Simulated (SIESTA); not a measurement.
The system is CuO (Tenorite).

```xyz
4
Lattice="2.3418 -1.7113 0.0000 2.3418 1.7113 0.0000 -0.8500 0.0000 5.0579" Properties=species:S:1:pos:R:3 pbc="T T T"
Cu    0.7459   -0.8557    2.5289
Cu    1.1709    0.8557    0.0000
O     1.7043    0.2793    3.7934
O     2.1293   -0.2793    1.2645
```

Base run:

| Item | Value |
| --- | --- |
| Program | SIESTA 5.4.2 |
| Functional | PBE |
| Potentials or basis | PseudoDojo 0.4 standard (PBE files) |
| Basis | SZ (energy shift 0.003 Ry) |
| Grid cutoff | 800 Ry |
| Energy shift | 0.003 Ry |
| k mesh | 10 × 10 × 5 |
| Occupations | fermi-dirac, width 0.05 eV |
| Spin | no spin polarisation |

Its results: band gap on the k mesh none (metal or under the smearing width); pressure 14.1 GPa; largest force 0.037 eV/Å.

Q: The run is repeated on the same cell with these changes: basis from SZ (energy shift 0.003 Ry) to DZP (energy shift 0.003 Ry; two zetas on semicore shells). What comes out?

A: Band gap on the k mesh none (metal or under the smearing width); pressure 7.0 GPa; largest force 0.096 eV/Å.

Caveats: short orbitals over semicore shells can move pressures by several GPa; the basis of atomic orbitals isn't converged, which shifts pressures, moduli and gaps; the run has no spin polarisation; semilocal functionals often make such compounds metallic where correlation or magnetic order opens a gap, which also shifts bond lengths; the basis has no polarisation orbitals (some runs).

Cost: of two timed runs behind this (PBE single point; inputs of 4 atoms), the shorter needed 13 s of wall time and the longer 49 s, on one thread of Intel Xeon 6975P-C (Granite Rapids). Launch command of the longer: `siesta < CuO.fdf > CuO.out 2>&1`. The hosts were shared with other jobs, which can slow a run.
